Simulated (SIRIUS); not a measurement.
# AlAs (P6_3mc) in SIRIUS: further runs, part 2 of 2

SIRIUS 7.12.0. Earlier steps stand in the parts before.

### 3 Band structure, PBEsol

File sirius.json:

```json
{
  "control": {
    "processing_unit": "cpu",
    "std_evp_solver_name": "lapack",
    "gen_evp_solver_name": "lapack",
    "verbosity": 2,
    "print_forces": true,
    "ortho_rf": true,
    "use_second_variation": true,
    "rmt_max": 3.0,
    "num_bands_to_print": 24,
    "save_wf": true
  },
  "parameters": {
    "electronic_structure_method": "full_potential_lapwlo",
    "xc_functionals": ["XC_GGA_X_PBE_SOL", "XC_GGA_C_PBE_SOL"],
    "core_relativity": "dirac",
    "valence_relativity": "iora",
    "num_fv_states": 43,
    "smearing": "fermi_dirac",
    "smearing_width": 0.0018374661,
    "pw_cutoff": 20,
    "gk_cutoff": 3.61,
    "lmax_apw": 10,
    "lmax_rho": 8,
    "lmax_pot": 8,
    "num_mag_dims": 0,
    "auto_rmt": 0,
    "ngridk": [8, 8, 4],
    "shiftk": [0, 0, 0],
    "num_dft_iter": 80,
    "energy_tol": 1e-07,
    "density_tol": 1e-05,
    "use_symmetry": true
  },
  "settings": {"tol_ne": 1e-10},
  "iterative_solver": {"type": "exact"},
  "mixer": {"type": "anderson", "beta": 0.5, "max_history": 8},
  "unit_cell": {
    "lattice_vectors": [[7.5634286011, 0.0, 0.0], [-3.7817143006, 6.5501213083, 0.0], [0.0, 0.0, 12.4302499512]],
    "atom_types": ["Al", "As"],
    "atom_files": {"Al": "Al.json", "As": "As.json"},
    "atoms": {
      "Al": [[0.6666666667, 0.3333333333, 0.500683], [0.3333333333, 0.6666666667, 0.000683]],
      "As": [[0.6666666667, 0.3333333333, 0.875317], [0.3333333333, 0.6666666667, 0.375317]]
    }
  }
}
```

File Al.json:

```json
{
  "name": "aluminium",
  "symbol": "Al",
  "number": 13,
  "mass": 26.9815386,
  "rmin": 1e-06,
  "rmt": 2.23,
  "nrmt": 800,
  "rinf": 20.43,
  "core": "1s",
  "valence": [
    {"basis": [{"enu": -0.04, "dme": 0, "n": 0, "auto": 0}, {"enu": -0.04, "dme": 1, "n": 0, "auto": 0}]},
    {"l": 0, "n": 1, "basis": [{"enu": 0.0173, "dme": 0, "n": 0, "auto": 0}]},
    {"l": 1, "n": 2, "basis": [{"enu": 0.06, "dme": 0, "n": 0, "auto": 0}]},
    {"l": 2, "n": 3, "basis": [{"enu": 0.06, "dme": 0, "n": 0, "auto": 0}]},
    {"l": 3, "n": 4, "basis": [{"enu": 0.06, "dme": 0, "n": 0, "auto": 0}]}
  ],
  "lo": [
    {
      "l": 0,
      "basis": [{"enu": 0.0173, "dme": 0, "n": 0, "auto": 0}, {"enu": 0.0173, "dme": 1, "n": 0, "auto": 0}]
    },
    {
      "l": 0,
      "basis": [{"enu": -3.785, "dme": 0, "n": 2, "auto": 1}, {"enu": -3.785, "dme": 1, "n": 2, "auto": 1}]
    },
    {
      "l": 0,
      "basis": [{"enu": -3.785, "dme": 1, "n": 2, "auto": 1}, {"enu": 0.0173, "dme": 0, "n": 0, "auto": 0}]
    },
    {
      "l": 0,
      "basis": [{"enu": 0.0173, "dme": 0, "n": 0, "auto": 0}, {"enu": 3.2348, "dme": 0, "n": 0, "auto": 0}]
    },
    {"l": 1, "basis": [{"enu": 0.06, "dme": 0, "n": 0, "auto": 0}, {"enu": 0.06, "dme": 1, "n": 0, "auto": 0}]},
    {
      "l": 1,
      "basis": [{"enu": -2.3997, "dme": 0, "n": 2, "auto": 1}, {"enu": -2.3997, "dme": 1, "n": 2, "auto": 1}]
    },
    {
      "l": 1,
      "basis": [{"enu": -2.3997, "dme": 1, "n": 2, "auto": 1}, {"enu": 0.06, "dme": 0, "n": 0, "auto": 0}]
    },
    {"l": 1, "basis": [{"enu": 0.06, "dme": 0, "n": 0, "auto": 0}, {"enu": 3.7601, "dme": 0, "n": 0, "auto": 0}]},
    {"l": 2, "basis": [{"enu": 0.06, "dme": 0, "n": 0, "auto": 0}, {"enu": 0.06, "dme": 1, "n": 0, "auto": 0}]},
    {"l": 2, "basis": [{"enu": 0.06, "dme": 1, "n": 0, "auto": 0}, {"enu": 0.06, "dme": 2, "n": 0, "auto": 0}]},
    {"l": 2, "basis": [{"enu": 0.06, "dme": 0, "n": 0, "auto": 0}, {"enu": 3.197, "dme": 0, "n": 0, "auto": 0}]},
    {"l": 3, "basis": [{"enu": 0.06, "dme": 0, "n": 0, "auto": 0}, {"enu": 0.06, "dme": 1, "n": 0, "auto": 0}]}
  ],
  "free_atom": [... radial grid and density of the free atom, the start of the SCF ...]
}
```

As.json is that of step 2.

File sirius_start.json:

```json
{
  "control": {
    "processing_unit": "cpu",
    "std_evp_solver_name": "lapack",
    "gen_evp_solver_name": "lapack",
    "verbosity": 1,
    "print_forces": false,
    "ortho_rf": true,
    "use_second_variation": true,
    "rmt_max": 3.0,
    "num_bands_to_print": 24,
    "save_wf": false
  },
  "parameters": {
    "electronic_structure_method": "full_potential_lapwlo",
    "xc_functionals": ["XC_LDA_X", "XC_LDA_C_PW"],
    "core_relativity": "dirac",
    "valence_relativity": "iora",
    "num_fv_states": 43,
    "smearing": "fermi_dirac",
    "smearing_width": 0.0055123983,
    "pw_cutoff": 20,
    "gk_cutoff": 2.88,
    "lmax_apw": 10,
    "lmax_rho": 8,
    "lmax_pot": 8,
    "num_mag_dims": 0,
    "auto_rmt": 0,
    "ngridk": [3, 3, 2],
    "shiftk": [0, 0, 0],
    "num_dft_iter": 30,
    "energy_tol": 0.01,
    "density_tol": 0.05,
    "use_symmetry": true
  },
  "settings": {"tol_ne": 1e-10},
  "iterative_solver": {"type": "exact"},
  "mixer": {"type": "anderson", "beta": 0.5, "max_history": 8},
  "unit_cell": {
    "lattice_vectors": [[7.5634286011, 0.0, 0.0], [-3.7817143006, 6.5501213083, 0.0], [0.0, 0.0, 12.4302499512]],
    "atom_types": ["Al", "As"],
    "atom_files": {"Al": "Al.json", "As": "As.json"},
    "atoms": {
      "Al": [[0.6666666667, 0.3333333333, 0.500683], [0.3333333333, 0.6666666667, 0.000683]],
      "As": [[0.6666666667, 0.3333333333, 0.875317], [0.3333333333, 0.6666666667, 0.375317]]
    }
  }
}
```

File sirius_bands.json:

```json
{
  "control": {
    "processing_unit": "cpu",
    "std_evp_solver_name": "lapack",
    "gen_evp_solver_name": "lapack",
    "verbosity": 2,
    "print_forces": true,
    "ortho_rf": true,
    "use_second_variation": true,
    "rmt_max": 3.0,
    "num_bands_to_print": 24,
    "save_wf": true
  },
  "parameters": {
    "electronic_structure_method": "full_potential_lapwlo",
    "xc_functionals": ["XC_GGA_X_PBE_SOL", "XC_GGA_C_PBE_SOL"],
    "core_relativity": "dirac",
    "valence_relativity": "iora",
    "num_fv_states": 43,
    "smearing": "fermi_dirac",
    "smearing_width": 0.0018374661,
    "pw_cutoff": 20,
    "gk_cutoff": 3.61,
    "lmax_apw": 10,
    "lmax_rho": 8,
    "lmax_pot": 8,
    "num_mag_dims": 0,
    "auto_rmt": 0,
    "ngridk": [8, 8, 4],
    "shiftk": [0, 0, 0],
    "num_dft_iter": 80,
    "energy_tol": 1e-07,
    "density_tol": 1e-05,
    "use_symmetry": true
  },
  "settings": {"tol_ne": 1e-10},
  "iterative_solver": {"type": "exact"},
  "mixer": {"type": "anderson", "beta": 0.5, "max_history": 8},
  "unit_cell": {
    "lattice_vectors": [[7.5634286011, 0.0, 0.0], [-3.7817143006, 6.5501213083, 0.0], [0.0, 0.0, 12.4302499512]],
    "atom_types": ["Al", "As"],
    "atom_files": {"Al": "Al.json", "As": "As.json"},
    "atoms": {
      "Al": [[0.6666666667, 0.3333333333, 0.500683], [0.3333333333, 0.6666666667, 0.000683]],
      "As": [[0.6666666667, 0.3333333333, 0.875317], [0.3333333333, 0.6666666667, 0.375317]]
    }
  },
  "kpoints_rel": {
    "G": [0.0, 0.0, 0.0],
    "A": [0.0, 0.0, 0.5],
    "H": [0.3333333333, 0.3333333333, 0.5],
    "K": [0.3333333333, 0.3333333333, 0.0],
    "L": [0.5, 0.0, 0.5],
    "M": [0.5, 0.0, 0.0]
  },
  "kpoints_path": ["G", "M", "K", "G", "A", "L", "H", "A"]
}
```

Potentials or basis: all-electron FP-LAPW, apw+lo standard.

Command:

```
OMP_NUM_THREADS=1 sirius.scf --input=sirius_start.json --output=start.json
OMP_NUM_THREADS=1 sirius.scf --input=sirius.json --output=output.json --task=1
OMP_NUM_THREADS=1 sirius.scf --input=sirius_bands.json --output=bands_out.json --task=2
```

The program printed:

```text
[info] SIRIUS version : 7.12.0
[info] number of MPI ranks           : 1
[info] MPI grid                      : 1 1
[info] maximum number of OMP threads : 1
[fft] FFT context for density and potential
[fft] =====================================
[fft]   plane wave cutoff                     : 20
[fft]   grid size                             : 54 54 90   total : 262440
[fft]   grid limits                           : -26 27   -26 27   -44 45
[fft]   number of G-vectors within the cutoff : 83203
[fft]   number of G-shells                    : 4068
[fft] FFT context for coarse grid
[fft] =====================================
[fft]   plane wave cutoff                     : 7.22
[fft]   grid size                             : 20 20 32   total : 12800
[fft]   grid limits                           : -9 10   -9 10   -15 16
[fft]   number of G-vectors within the cutoff : 3935
[fft]   number of G-shells                    : 249
[unit cell] lattice vectors
[unit cell]   a1 :       7.5634286011      0.0000000000      0.0000000000
[unit cell]   a2 :      -3.7817143006      6.5501213083      0.0000000000
[unit cell]   a3 :       0.0000000000      0.0000000000     12.4302499512
[unit cell] reciprocal lattice vectors
[unit cell]   b1 :       0.8307324150      0.4796235834     -0.0000000000
[unit cell]   b2 :       0.0000000000      0.9592471668      0.0000000000
[... 432 lines left out ...]
[find] atom      charge    core leakage
[find] --------------------------------------------------------------------------------
[find]    0   11.281730    0.000000e+00
[find]    1   11.281730    0.000000e+00
[find]    2   31.475302    0.000000e+00
[find]    3   31.475302    0.000000e+00
[find] total core leakage    : 0.00000000e+00
[find] interstitial charge   : 6.485934
[find] total charge          : 91.999999
[find] Energy
[find] --------------------------------------------------------------------------------
[find] valence_eval_sum               :    -144.78674912
[find] core_eval_sum                  :   -2726.61257642
[find] kinetic energy                 :    5103.24821240
[find] enuc                           :   -6050.46396405
[find] <rho|V^{XC}>                   :    -263.12463954
[find] <rho|E^{XC}>                   :    -200.77541065
[find] <mag|B^{XC}>                   :       0.00000000
[find] <rho|V^{H}>                    :   -7711.52289840
[find] smearing (-TS)                 :      -0.00000000
[find] SCF correction                 :       0.00001069
[find] Total energy                   :   -5003.75260081 (Ha),  -10007.50520163 (Ry)
[find] Free energy (E-TS)             :   -5003.75260082 (Ha),  -10007.50520163 (Ry)
[find] band gap (eV)                  :       1.66254114
[find] Efermi                         :       0.17639975
[ground_state]
[ground_state] ==== total Forces in Ha/bohr =====
[ground_state] atom:    0, force:      -0.0000000      0.0000000      0.0001340
[ground_state] atom:    1, force:       0.0000000     -0.0000000      0.0001340
[ground_state] atom:    2, force:       0.0000000     -0.0000000     -0.0001383
[ground_state] atom:    3, force:       0.0000000     -0.0000000     -0.0001383
[ground_state] ==== contribution from density =====
[ground_state] atom:    0, force:       0.0000000      0.0000000      0.0042644
[ground_state] atom:    1, force:      -0.0000000     -0.0000000      0.0042644
[ground_state] atom:    2, force:       0.0000000      0.0000000     -0.0057156
[ground_state] atom:    3, force:      -0.0000000     -0.0000000     -0.0057156
[ground_state] ==== contribution from Hartree potential =====
[ground_state] atom:    0, force:       0.0000000      0.0000000     -0.0013953
[ground_state] atom:    1, force:       0.0000000      0.0000000     -0.0013953
[ground_state] atom:    2, force:      -0.0000000     -0.0000000      0.0011567
[ground_state] atom:    3, force:       0.0000000      0.0000000      0.0011567
[ground_state] ==== contribution from IBS =====
[ground_state] atom:    0, force:      -0.0000000      0.0000000     -0.0027351
[ground_state] atom:    1, force:       0.0000000      0.0000000     -0.0027351
[ground_state] atom:    2, force:       0.0000000     -0.0000000      0.0044205
[ground_state] atom:    3, force:       0.0000000     -0.0000000      0.0044205
```

Wall time 3.8 min (1 thread of Arm Neoverse V2, shared host); peak memory 0.77 GiB.

What came out:

```
Free energy                                       : -136159.0447 eV
Largest force                                     : 0.007 eV/Å
Band gap on the k mesh                            : 1.66 eV, indirect (least direct gap 1.72 eV)
Band gap along the path                           : 1.66 eV, indirect (least direct gap 1.72 eV)
All electrons inside the program's atomic spheres : As 31.48; Al 11.28 (radii Al 2.23, As 2.33 bohr)
```

Forces on the atoms (eV/Å):
```
As   0.000  0.000 -0.007
As   0.000  0.000 -0.007
Al   0.000  0.000  0.007
Al   0.000  0.000  0.007
```

Levels at the corners of the path, in eV from the valence-band top:
| point | band 32 | band 33 | band 34 | band 35 | band 36 | band 37 |
| --- | --- | --- | --- | --- | --- | --- |
| Γ | -0.12 | 0.00 | 0.00 | 1.72 | 1.93 | 3.95 |
| M | -2.25 | -2.09 | -0.91 | 1.66 | 2.97 | 3.73 |
| K | -2.66 | -2.66 | -2.49 | 2.08 | 5.82 | 5.82 |
| Γ | -0.12 | 0.00 | 0.00 | 1.72 | 1.93 | 3.95 |
| A | -0.54 | -0.54 | -0.54 | 2.49 | 2.49 | 4.53 |
| L | -1.76 | -1.70 | -1.70 | 1.86 | 1.86 | 3.06 |
| H | -3.47 | -1.31 | -1.31 | 2.65 | 2.65 | 4.51 |
| A | -0.54 | -0.54 | -0.54 | 2.49 | 2.49 | 4.53 |
